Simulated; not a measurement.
# CaMgC2O6: normal modes

This session takes CaMgC2O6 and sets out to relax the cell and compute the harmonic modes.

Program: an electronic-structure code. Level of theory: DFT PBEsol, scalar-relativistic, plane waves, PAW. These are calculated values, not measurements.

### 1 The system as given

Symmetry: R-3, No. 148, trigonal system. The conventional cell has a = 4.812 Å, b = 4.812 Å, c = 16.020 Å, α = 90.00°, β = 90.00°, γ = 120.00°. Around Ca (site symmetry -3) lie 6 O at 2.38 Å. Around Mg (site symmetry -3) lie 6 O at 2.09 Å. Around C (site symmetry 3) lie 3 O at 1.29 Å. Around O (site symmetry 1) lie 1 C at 1.29 Å.

Structure file:

```cif
data_structure
_symmetry_space_group_name_H-M 'P 1'
_symmetry_Int_Tables_number 1
_cell_length_a 6.0195
_cell_length_b 6.0195
_cell_length_c 6.0195
_cell_angle_alpha 47.119
_cell_angle_beta 47.119
_cell_angle_gamma 47.119
_cell_volume 107.08
loop_
_atom_site_label
_atom_site_type_symbol
_atom_site_fract_x
_atom_site_fract_y
_atom_site_fract_z
_atom_site_occupancy
Ca1 Ca 0.00000 0.00000 0.00000 1
Mg1 Mg 0.50000 0.50000 0.50000 1
C1 C 0.24290 0.24290 0.24290 1
C2 C 0.75710 0.75710 0.75710 1
O1 O 0.49240 0.96110 0.27820 1
O2 O 0.27820 0.49240 0.96110 1
O3 O 0.96110 0.27820 0.49240 1
O4 O 0.50760 0.03890 0.72180 1
O5 O 0.72180 0.50760 0.03890 1
O6 O 0.03890 0.72180 0.50760 1
```

Source of the structure: the Crystallography Open Database.

### 2 A first look at the start

The input, input.yaml:

```yaml
crystal:
  lattice:
    - [2.4059990814, 1.3891042173, 5.34]
    - [-2.4059990814, 1.3891042173, 5.34]
    - [0.0, -2.7782084346, 5.34]
  atoms:
    - { symbol: Ca, position: [0.0, 0.0, 0.0] }
    - { symbol: Mg, position: [0.5, 0.5, 0.5] }
    - { symbol: C, position: [0.2429, 0.2429, 0.2429] }
    - { symbol: C, position: [0.7571, 0.7571, 0.7571] }
    - { symbol: O, position: [0.4924, 0.9611, 0.2782] }
    - { symbol: O, position: [0.2782, 0.4924, 0.9611] }
    - { symbol: O, position: [0.9611, 0.2782, 0.4924] }
    - { symbol: O, position: [0.5076, 0.0389, 0.7218] }
    - { symbol: O, position: [0.7218, 0.5076, 0.0389] }
    - { symbol: O, position: [0.0389, 0.7218, 0.5076] }
basis:
  ecutwfc: 420
kpoints:
  mp_grid: { grid: [6, 6, 6] }
hamiltonian:
  xc: pbesol
scf:
  occupations: { method: gaussian, width: 0.1 }
output:
  forces: true
  stress: true
  eigenvalues: true
```

Started as:

```
> dft run input.yaml --threads 2 --pin off --max-ram 5120MiB --backend cpu --events-out ev --progress --plain --runs-dir out
```

The program printed, cut to the lines that bear on the results:

```text
[...]
SCF converged after 7 iterations
Free energy (F): -7571.225232 eV
[...]
E sigma→0 (E₀):  -7571.225232 eV
Fermi energy:    7.513371 eV
[...]
--- Forces (eV/Å), atoms counted from 1 ---
  atom   1  Ca     0.00000000     0.00000000     0.00000000
  atom   2  Mg    -0.00000000     0.00000000     0.00000000
  atom   3  C     -0.00000000     0.00000000    -0.03592129
  atom   4  C      0.00000000    -0.00000000     0.03592129
  atom   5  O      0.21278536     0.02450169     0.03030866
  atom   6  O     -0.12761176     0.17202669     0.03030866
  atom   7  O     -0.08517360    -0.19652837     0.03030866
  atom   8  O     -0.21278536    -0.02450169    -0.03030866
[...]
--- Stress (GPa, compression-positive) ---
        0.621443      -0.000004      -0.000000
        0.000004       0.621443       0.000000
       -0.000000       0.000000      -1.049517
  P = ⅓ Tr σ = 0.0645 GPa (0.645 kbar)
--- Band table (eV; the first three rows and the last of 40) ---
[...]
```

It took 6.6 s on 2 threads of Arm Neoverse V2, shared host; peak memory 0.47 GiB.

The probe gives pressure 0.1 GPa, largest force 0.22 eV/Å, gap on this mesh 5.07 eV.

### 3 The relaxation

input.yaml, as its differences from that of step 2:

```diff
@@ -23,3 +23,3 @@
 scf:
-  occupations: { method: gaussian, width: 0.1 }
+  occupations: { method: gaussian, width: 0.02 }
 output:
@@ -28 +28,6 @@
   eigenvalues: true
+relax:
+  adjacent_minimum: "off"
+  f_tol: 0.005
+  max_steps: 80
+  cell: { stress_tol: 0.05 }
```

Started as:

```
> dft run input.yaml --threads 2 --pin off --max-ram 5120MiB --backend cpu --events-out ev --progress --plain --runs-dir out
```

The program printed:

```text
Warning: RAYON_NUM_THREADS=2 ignored (pool sized by the plan → 2); use --threads N
Engine: dft, aarch64-unknown-linux-gnu
Pseudopotentials: kind: paw
Pseudopotential: Ca, paw, valence charge 10, recommended cutoff 420 eV (normal), Ca.paw
Pseudopotential: Mg, paw, valence charge 10, recommended cutoff 420 eV (normal), Mg.paw
Pseudopotential: C, paw, valence charge 4, recommended cutoff 420 eV (normal), C.paw
Pseudopotential: O, paw, valence charge 6, recommended cutoff 420 eV (normal), O.paw
Functional definition: PBEsol
  exchange = pbesol_x
  correlation = pbesol_c
Crystal: 10 atoms, lattice volume = 107.084 Å³
Basis set: ecut = 420 eV, 2039 PW (Γ), exchange–correlation on 90×90×90 points (8 copies of the dense FFT grid, shifted against one another)
Bands: 42, of which v1, the nominal top of the filled ones, is band 32 counted from 1 (31 counted from 0)
Symmetry: 6 space group operations
Space group: R-3 (ITA 148), of the structure as read, at distance tolerance 4.7e-5 Å
k-points: 40 of 216
Non-local potential: Ca, projectors of the file, l = 0: 3, l = 1: 2, l = 2: 2
Non-local potential: Mg, projectors of the file, l = 0: 3, l = 1: 2, l = 2: 1
Non-local potential: C, projectors of the file, l = 0: 2, l = 1: 2, l = 2: 1
Non-local potential: O, projectors of the file, l = 0: 2, l = 1: 2, l = 2: 1
PAW form: soft (Blöchl's): semilocal exchange-correlation on the pseudo side does not see the compensation charge
PAW frozen core: Ca, regenerated for the run's functional, and the local potential with it (the file was generated under x = pbe(κ = 0.804, μ = 0.2195149727645171), c = pbe(β = 0.06672455060314922))
PAW frozen core: Mg, regenerated for the run's functional, and the local potential with it (the file was generated under x = pbe(κ = 0.804, μ = 0.2195149727645171), c = pbe(β = 0.06672455060314922))
PAW frozen core: C, regenerated for the run's functional, and the local potential with it (the file was generated under x = pbe(κ = 0.804, μ = 0.2195149727645171), c = pbe(β = 0.06672455060314922))
PAW frozen core: O, regenerated for the run's functional, and the local potential with it (the file was generated under x = pbe(κ = 0.804, μ = 0.2195149727645171), c = pbe(β = 0.06672455060314922))
PAW one-centre angular grid: Ca, 110 points (default); XC on 64 Gauss nodes
PAW one-centre angular grid: Mg, 110 points (default); XC on 64 Gauss nodes
PAW one-centre angular grid: C, 110 points (default); XC on 64 Gauss nodes
PAW one-centre angular grid: O, 110 points (default); XC on 64 Gauss nodes
Initial density: superposition of atomic densities (neutral atoms: chi_scale 0, normalization atom), corrected by the library's trained network
Initial wavefunctions: pseudopotential atomic-orbital guess
Functional: x = pbesol(κ = 0.804, μ = 0.12345679012345678), c = pbesol(β = 0.046)
SCF iter   1: F=—  HF=-7571.256864 eV  |F-HF|=—  |Δ(HF+E_count)|=         —  Δρ=1.21e-2  dr2=1.17e-1  ethr=1.77e-3  ⟨swp⟩=9.1  Hψ=8795  notcnv=0  defer=3
preconditioner: auto → Resta (q_TF=auto, 2.504 Å⁻¹)  ε∞=3.5  [insulator: Δε(μ)=4.970 eV  Ē_g=16.690 eV  σ=0.020 eV  W_gap=1.00  n_scr=28 (ndim 8)  ℏωp=26.4 eV  f_vac=0.027  D(μ)=0.00/eV (n_scr^D=0)  ε∞_Penn≈3.5]
SCF iter   2: F=—  HF=-7571.225260 eV  |F-HF|=—  |Δ(HF+E_count)|=   3.16e-2  Δρ=2.44e-3  dr2=4.79e-3  ethr=1.83e-4  ⟨swp⟩=2.0  Hψ=3019  notcnv=0  defer=104
SCF iter   3: F=—  HF=-7571.224880 eV  |F-HF|=—  |Δ(HF+E_count)|=   3.80e-4  Δρ=1.05e-3  dr2=1.02e-3  ethr=7.48e-6  ⟨swp⟩=2.0  Hψ=2949  notcnv=0  defer=104
SCF iter   4: F=—  HF=-7571.225084 eV  |F-HF|=—  |Δ(HF+E_count)|=   2.04e-4  Δρ=2.72e-4  dr2=5.01e-5  ethr=1.59e-6  ⟨swp⟩=2.0  Hψ=2989  notcnv=0  defer=104
SCF iter   5: F=—  HF=-7571.225229 eV  |F-HF|=—  |Δ(HF+E_count)|=   1.45e-4  Δρ=6.31e-5  dr2=3.88e-6  ethr=7.82e-8  ⟨swp⟩=2.5  Hψ=2801  notcnv=0  defer=104
SCF iter   6: F=—  HF=-7571.225232 eV  |F-HF|=—  |Δ(HF+E_count)|=   2.57e-6  Δρ=1.47e-5  dr2=1.76e-7  ethr=6.07e-9  ⟨swp⟩=2.0  Hψ=2632  notcnv=0  defer=104
SCF iter   7: F=-7571.225232 eV  HF=-7571.225232 eV  |F-HF|=4.90e-9  |Δ(HF+E_count)|=   4.01e-7  Δρ=2.78e-6  dr2=9.21e-9  ethr=1.56e-10  ⟨swp⟩=10.7  Hψ=7445  notcnv=0
SCF 1 converged in 7 iterations: F = -7571.225232 eV  dr2 = 9.21e-9
relax step   1: F+E_penalty+E_count = -7571.22523213 eV  Δ(F+E_penalty+E_count) = +0.000e0 eV  max|allowed force component| = 2.128e-1 eV/Å  Δτ_max = 0.0000 Å  P = +0.064 GPa  Ω = 107.084 Å³  (7 SCF iters, dr2 threshold 1.00e-7 eV, accepted)
Crystal: 10 atoms, lattice volume = 106.130 Å³
Basis set: ecut = 420 eV, 2003 PW (Γ), exchange–correlation on 90×90×90 points (8 copies of the dense FFT grid, shifted against one another)
Initial density: handed on by an earlier stage of this run
Initial wavefunctions: those handed on with the density
iter 1 solved again at ethr=3.56e-6 eV; its pass at ethr=3.10e-3 eV (dr2=2.28e-3 eV) is discarded
SCF iter   1: F=—  HF=-7571.235689 eV  |F-HF|=—  |Δ(HF+E_count)|=         —  Δρ=1.62e-3  dr2=2.30e-3  ethr=3.56e-6  ⟨swp⟩=3.8  Hψ=8654  notcnv=0
preconditioner: auto → Resta (q_TF=auto, 2.508 Å⁻¹)  ε∞=3.5  [insulator: Δε(μ)=5.096 eV  Ē_g=16.799 eV  σ=0.020 eV  W_gap=1.00  n_scr=28 (ndim 8)  ℏωp=26.5 eV  f_vac=0.017  D(μ)=0.00/eV (n_scr^D=0)  ε∞_Penn≈3.5]
SCF iter   2: F=—  HF=-7571.235216 eV  |F-HF|=—  |Δ(HF+E_count)|=   4.73e-4  Δρ=8.39e-4  dr2=6.10e-4  ethr=3.56e-6  ⟨swp⟩=3.0  Hψ=2951  notcnv=0
SCF iter   3: F=—  HF=-7571.235205 eV  |F-HF|=—  |Δ(HF+E_count)|=   1.08e-5  Δρ=1.32e-4  dr2=2.51e-5  ethr=9.53e-7  ⟨swp⟩=2.8  Hψ=2995  notcnv=0
SCF iter   4: F=—  HF=-7571.235209 eV  |F-HF|=—  |Δ(HF+E_count)|=   3.90e-6  Δρ=4.39e-5  dr2=1.77e-6  ethr=3.93e-8  ⟨swp⟩=2.6  Hψ=2792  notcnv=0
SCF iter   5: F=-7571.235209 eV  HF=-7571.235210 eV  |F-HF|=3.26e-7  |Δ(HF+E_count)|=   6.45e-7  Δρ=2.83e-5  dr2=5.81e-7  ethr=1.56e-9  ⟨swp⟩=8.8  Hψ=7906  notcnv=0
SCF 2 converged in 5 iterations: F = -7571.235209 eV  dr2 = 5.81e-7
relax step   2: F+E_penalty+E_count = -7571.23520926 eV  Δ(F+E_penalty+E_count) = -9.977e-3 eV  max|allowed force component| = 5.410e-2 eV/Å  Δτ_max = 0.0072 Å  P = +0.234 GPa  Ω = 106.130 Å³  energy of the carried Pulay correction = +4.701e-3 eV  (5 SCF iters, dr2 threshold 1.00e-6 eV, accepted)
Crystal: 10 atoms, lattice volume = 106.208 Å³
iter 1 solved again at ethr=8.48e-7 eV; its pass at ethr=3.10e-3 eV (dr2=5.43e-4 eV) is discarded
SCF iter   1: F=—  HF=-7571.235307 eV  |F-HF|=—  |Δ(HF+E_count)|=         —  Δρ=1.21e-3  dr2=4.50e-4  ethr=8.48e-7  ⟨swp⟩=3.3  Hψ=8383  notcnv=0
preconditioner: auto → Resta (q_TF=auto, 2.507 Å⁻¹)  ε∞=3.5  [insulator: Δε(μ)=5.060 eV  Ē_g=16.814 eV  σ=0.020 eV  W_gap=1.00  n_scr=28 (ndim 8)  ℏωp=26.5 eV  f_vac=0.020  D(μ)=0.00/eV (n_scr^D=0)  ε∞_Penn≈3.5]
SCF iter   2: F=—  HF=-7571.235233 eV  |F-HF|=—  |Δ(HF+E_count)|=   7.36e-5  Δρ=5.98e-4  dr2=1.05e-4  ethr=7.03e-7  ⟨swp⟩=2.1  Hψ=2323  notcnv=0
SCF iter   3: F=—  HF=-7571.235326 eV  |F-HF|=—  |Δ(HF+E_count)|=   9.32e-5  Δρ=1.10e-4  dr2=9.01e-6  ethr=1.64e-7  ⟨swp⟩=2.0  Hψ=2317  notcnv=0
SCF iter   4: F=—  HF=-7571.235325 eV  |F-HF|=—  |Δ(HF+E_count)|=   1.35e-6  Δρ=2.75e-5  dr2=6.98e-7  ethr=1.41e-8  ⟨swp⟩=2.0  Hψ=2760  notcnv=0
SCF iter   5: F=-7571.235325 eV  HF=-7571.235325 eV  |F-HF|=3.19e-8  |Δ(HF+E_count)|=   1.27e-7  Δρ=7.25e-6  dr2=6.07e-8  ethr=2.86e-10  ⟨swp⟩=7.7  Hψ=7611  notcnv=0
SCF 3 converged in 5 iterations: F = -7571.235325 eV  dr2 = 6.07e-8
relax step   3: F+E_penalty+E_count = -7571.23532511 eV  Δ(F+E_penalty+E_count) = -1.158e-4 eV  max|allowed force component| = 9.762e-2 eV/Å  Δτ_max = 0.0064 Å  P = +0.048 GPa  Ω = 106.208 Å³  energy of the carried Pulay correction = +4.317e-3 eV  (5 SCF iters, dr2 threshold 1.83e-7 eV, accepted)
[... 8 lines left out ...]
relax step   4: F+E_penalty+E_count = -7571.23529845 eV  Δ(F+E_penalty+E_count) = +2.666e-5 eV  max|allowed force component| = 8.843e-3 eV/Å  Δτ_max = 0.0050 Å  P = -0.013 GPa  Ω = 106.297 Å³  energy of the carried Pulay correction = +3.875e-3 eV  (4 SCF iters, dr2 threshold 5.96e-7 eV, accepted)
[... 10 lines left out ...]
relax step   5: F+E_penalty+E_count = -7571.23506670 eV  Δ(F+E_penalty+E_count) = +2.317e-4 eV  max|allowed force component| = 1.570e-2 eV/Å  Δτ_max = 0.0029 Å  P = -0.025 GPa  Ω = 106.343 Å³  energy of the carried Pulay correction = +3.647e-3 eV  (6 SCF iters, dr2 threshold 4.89e-9 eV, rejected (line search))
[... 11 lines left out ...]
relax step   6: F+E_penalty+E_count = -7571.23538709 eV  Δ(F+E_penalty+E_count) = -8.864e-5 eV  max|allowed force component| = 2.151e-3 eV/Å  Δτ_max = 0.0014 Å  P = -0.001 GPa  Ω = 106.290 Å³  energy of the carried Pulay correction = +3.910e-3 eV  (7 SCF iters, accepted)
[... 11 lines left out ...]
relax step   7: F+E_penalty+E_count = -7571.23098288 eV  Δ(F+E_penalty+E_count) = +4.404e-3 eV  max|allowed force component| = 2.310e-3 eV/Å  Δτ_max = 0.0000 Å  P = -0.069 GPa  Ω = 106.290 Å³  stress off target by 8.13e-2 GPa  SCF on the basis re-selected at this cell (its energy is not comparable with the rows above)  (5 SCF iters)
[... 10 lines left out ...]
relax step   8: F+E_penalty+E_count = -7571.23131941 eV  Δ(F+E_penalty+E_count) = -3.365e-4 eV  max|allowed force component| = 1.180e-3 eV/Å  Δτ_max = 0.0005 Å  P = -0.007 GPa  Ω = 106.223 Å³  energy of the carried Pulay correction = +3.155e-4 eV  (5 SCF iters, dr2 threshold 1.65e-8 eV, accepted)
iter 1 solved again at ethr=7.72e-7 eV; its pass at ethr=3.10e-3 eV (dr2=4.94e-4 eV) is discarded
SCF iter   1: F=—  HF=-7571.230991 eV  |F-HF|=—  |Δ(HF+E_count)|=         —  Δρ=6.92e-6  dr2=8.75e-9  ethr=7.72e-7  ⟨swp⟩=3.1  Hψ=13281  notcnv=0
eigensolver tolerance schedule: the retry pair's looser diagonalisation over-reported the residual by 56475.16 of it (diagonalisation noise at an unbounded share of the residual, at the tolerance the schedule requests for it); recorded, not acted on — ethr = c·dr2/N_el stays at c = 1.0e-1
preconditioner: auto → Resta (q_TF=auto, 2.507 Å⁻¹)  ε∞=3.5  [insulator: Δε(μ)=5.083 eV  Ē_g=16.819 eV  σ=0.020 eV  W_gap=1.00  n_scr=28 (ndim 8)  ℏωp=26.5 eV  f_vac=0.020  D(μ)=0.00/eV (n_scr^D=0)  ε∞_Penn≈3.5]
SCF iter   2: F=—  HF=-7571.230988 eV  |F-HF|=—  |Δ(HF+E_count)|=   3.32e-6  Δρ=3.16e-6  dr2=2.80e-9  ethr=1.37e-11  ⟨swp⟩=4.0  Hψ=5026  notcnv=0
SCF iter   3: F=—  HF=-7571.230988 eV  |F-HF|=—  |Δ(HF+E_count)|=   3.01e-9  Δρ=1.25e-6  dr2=5.54e-10  ethr=4.38e-12  ⟨swp⟩=2.0  Hψ=2434  notcnv=0
SCF iter   4: F=-7571.230988 eV  HF=-7571.230988 eV  |F-HF|=2.18e-11  |Δ(HF+E_count)|=  7.37e-10  Δρ=1.91e-7  dr2=4.20e-11  ethr=1.00e-12  ⟨swp⟩=4.1  Hψ=7230  notcnv=0
SCF 9 converged in 4 iterations: F = -7571.230988 eV  dr2 = 4.20e-11
relax step   9: F+E_penalty+E_count = -7571.23098756 eV  Δ(F+E_penalty+E_count) = +3.319e-4 eV  max|allowed force component| = 1.156e-3 eV/Å  Δτ_max = 0.0000 Å  P = -0.009 GPa  Ω = 106.223 Å³  stress off target by 1.30e-2 GPa  SCF on the basis re-selected at this cell (its energy is not comparable with the rows above)  (4 SCF iters)
basis re-selected at this cell: Δ(F+E_penalty+E_count) = +3.319e-4 eV, ΔP = -0.002 GPa vs the last step (what re-selecting the basis moved, of the pressure what is left beyond the Pulay correction that the steps carried, after the strain that the cell walked since its last selection, with what the two solves' SCF thresholds leave and, on support functions, any second-order correction that the steps lacked; it is no measure of the basis error at this ecutwfc). This SCF's stress stands 1.30e-2 GPa from its target on what of the cell is left free (relax.cell.stress_tol is 5.00e-2 GPa) and its largest allowed force component is 1.16e-3 eV/Å (relax.f_tol is 5.00e-3 eV/Å): within both
SCF converged after 4 iterations
Free energy (F): -7571.230988 eV
Harris-Foulkes:  -7571.230988 eV  (|F-HF|=2.18e-11)
Internal energy: -7571.230988 eV  (E = F + TS)
E sigma→0 (E₀):  -7571.230988 eV
Fermi energy:    7.581245 eV
--- Per-component energies (eV) ---
  E_band       = -607.716227
  E_kinetic    = 1591.424027
  E_local      = -4761.080215  (includes V_loc(G=0)·N_el)
  E_nonlocal   = 505.461082
  E_hartree    = 1632.293355
  E_xc         = -695.860940
  E_vxc        = -885.438408  (∫ρ·V_xc dr)
  E_paw        = -2225.752445  (= ΣΔE_a)
  E_vpaw       = -322.684163  (= ΣTr[D̂ρ^β])
  E_aug_tail   = 0.014972  (compensation charges beyond the density's cutoff)
  E_ewald      = -3618.162410
  E_core_change = 0.431585  (= ΣΔE_core)
  E_smearing   = -0.000000  (= −TS)
  E_closure    = 0.000000  (closes the sum)
  Σ components = -7571.230988   (vs F -7571.230988, Δ=0.00e0)
--- Forces (eV/Å), atoms counted from 1 ---
  atom   1  Ca     0.00000000     0.00000000     0.00000000
  atom   2  Mg    -0.00000000     0.00000000     0.00000000
  atom   3  C     -0.00000000     0.00000000     0.00115596
  atom   4  C      0.00000000    -0.00000000    -0.00115596
  atom   5  O     -0.00068483     0.00002363    -0.00042833
  atom   6  O      0.00032195    -0.00060490    -0.00042833
  atom   7  O      0.00036288     0.00058127    -0.00042833
  atom   8  O      0.00068483    -0.00002363     0.00042833
  atom   9  O     -0.00032195     0.00060490     0.00042833
  atom  10  O     -0.00036288    -0.00058127     0.00042833
  max |Σ_I F_I| component: 4.61e-18 eV/Å
--- Stress (GPa, compression-positive) ---
       -0.012999      -0.000003      -0.000000
        0.000003      -0.012999       0.000000
       -0.000000       0.000000      -0.001795
  P = ⅓ Tr σ = -0.0093 GPa (-0.093 kbar)
--- Band table (eV; the first three rows and the last of 40) ---
  k-point 0: bands = ["-67.1539", "-34.1114", "-34.1114", "-34.0949", "-32.5912", "-16.7034", "-16.4424", "-14.0812", "-14.0812", "-13.5987", "-13.3289", "-13.3289", "-12.8686", "-12.8686", "-3.2093", "-2.8474", "-1.5357", "-1.0395", "-1.0395", "-0.9715", "-0.9715", "0.3746", "3.1114", "3.1114", "3.4411", "3.4411", "3.4524", "3.4524", "4.1142", "4.3698", "4.3698", "4.6297", "10.5674", "10.6893", "10.9383", "12.3090", "12.3090", "12.6728", "14.1936", "14.1936", "15.3550", "17.0069"]
  k-point 1: bands = ["-67.1539", "-34.1114", "-34.1114", "-34.0949", "-32.5909", "-16.6822", "-16.4296", "-14.1101", "-14.0485", "-13.7882", "-13.3341", "-13.1526", "-12.9355", "-12.8698", "-3.0578", "-2.7682", "-1.4316", "-1.0979", "-0.9870", "-0.9616", "-0.8541", "0.2416", "3.0160", "3.1093", "3.2467", "3.2605", "3.3786", "3.4372", "4.1190", "4.1921", "4.4824", "4.7162", "10.5235", "10.7820", "11.3722", "12.2762", "12.2977", "12.6219", "14.1386", "14.1939", "15.7033", "16.6241"]
  k-point 2: bands = ["-67.1539", "-34.1116", "-34.1114", "-34.0949", "-32.5904", "-16.6122", "-16.4339", "-14.1721", "-14.1132", "-13.7914", "-13.3490", "-13.1818", "-12.9447", "-12.8492", "-2.7478", "-2.5440", "-1.3441", "-1.0894", "-0.9935", "-0.7683", "-0.6300", "-0.0484", "2.6349", "2.6843", "2.9020", "3.2061", "3.4011", "3.4580", "3.9394", "3.9763", "4.7710", "4.8879", "10.5474", "10.9429", "12.0861", "12.2260", "12.4019", "12.5911", "14.0271", "14.2565", "15.3779", "16.0611"]
  k-point 39: bands = ["-67.1539", "-34.1114", "-34.1114", "-34.0950", "-32.5911", "-16.6958", "-16.4558", "-14.0989", "-14.0989", "-13.5925", "-13.2812", "-13.2812", "-12.8987", "-12.8987", "-3.2866", "-2.9813", "-1.1447", "-1.1447", "-0.8173", "-0.8173", "-0.5733", "-0.3994", "2.8923", "2.8923", "3.3826", "3.3826", "3.9653", "3.9653", "4.0296", "4.0296", "4.2989", "4.3950", "10.1228", "10.2383", "12.2599", "12.2599", "12.7288", "13.1996", "13.2833", "14.1873", "14.1873", "17.3219"]
--- Relaxed structure (7 steps of the walk, 6 accepted, 2 SCFs on fresh bases) ---
  F+E_penalty+E_count = -7571.23098756 eV   max|allowed force component| = 1.156e-3 eV/Å   (the final SCF, on the basis selected at the relaxed cell)
  cell:  # Å, volume = 106.2232 Å³
    - [2.4062085378154103, 1.3892251470341028, 5.296174891284277]
    - [-2.4062085378154103, 1.3892251470341028, 5.296174891284277]
    - [2.31892845464842e-18, -2.7784502940682057, 5.296174891284277]
  atoms:
    - { symbol: Ca, position: [1.5086291728983347e-20, 9.735125596846176e-21, -2.0760735031876395e-20] }
    - { symbol: Mg, position: [0.5, 0.5, 0.5] }
    - { symbol: C, position: [0.24290656590796167, 0.24290656590796167, 0.24290656590796167] }
    - { symbol: C, position: [0.7570934340920383, 0.7570934340920383, 0.7570934340920383] }
    - { symbol: O, position: [0.4944403763752864, 0.9616053250555237, 0.2758286550301735] }
    - { symbol: O, position: [0.2758286550301736, 0.4944403763752864, 0.9616053250555235] }
    - { symbol: O, position: [0.9616053250555237, 0.27582865503017356, 0.4944403763752864] }
    - { symbol: O, position: [0.5055596236247137, 0.03839467494447629, 0.7241713449698265] }
    - { symbol: O, position: [0.7241713449698264, 0.5055596236247137, 0.03839467494447646] }
    - { symbol: O, position: [0.038394674944476403, 0.7241713449698264, 0.5055596236247136] }
```

Run time: 41 s. Hardware: 2 threads of Arm Neoverse V2, shared host; peak memory 0.51 GiB.

Relaxation path:

```
step  E - E(step 1) (eV/cell)  largest force component (eV/Å)  pressure (GPa)  volume (Å³)
   1                   0.0000                          0.2128            0.06       107.08
   2                  -0.0100                          0.0541            0.23       106.13
   3                  -0.0101                          0.0976            0.05       106.21
   4                  -0.0101                          0.0088           -0.01       106.30
   5                  -0.0098                          0.0157           -0.02       106.34
   6                  -0.0102                          0.0022            0.00       106.29
   7                  -0.0058                          0.0023           -0.07       106.29
   8                  -0.0061                          0.0012           -0.01       106.22
   9                  -0.0058                          0.0012           -0.01       106.22
```

Step 1 is the start. Steps 7, 9 each repeat the geometry before them on a plane-wave basis chosen anew, so the energy can jump there without any move. Step 5 was tried and not accepted.

Lengths and angles in the start's conventional setting:

|  | before | after | change |
| --- | --- | --- | --- |
| a (Å) | 4.812 | 4.812 | 0.0 % |
| b (Å) | 4.812 | 4.812 | 0.0 % |
| c (Å) | 16.020 | 15.889 | -0.8 % |
| volume (Å³/atom) | 10.71 | 10.62 | -0.8 % |
| shortest distance (Å) | 1.286 | 1.289 | +0.2 % |
| space group (0.01 Å) | R-3 | R-3 | same |

The run keeps the 6 symmetry operations of the start, so it could not have lowered the symmetry.

(Continued in part 2 of 2.)
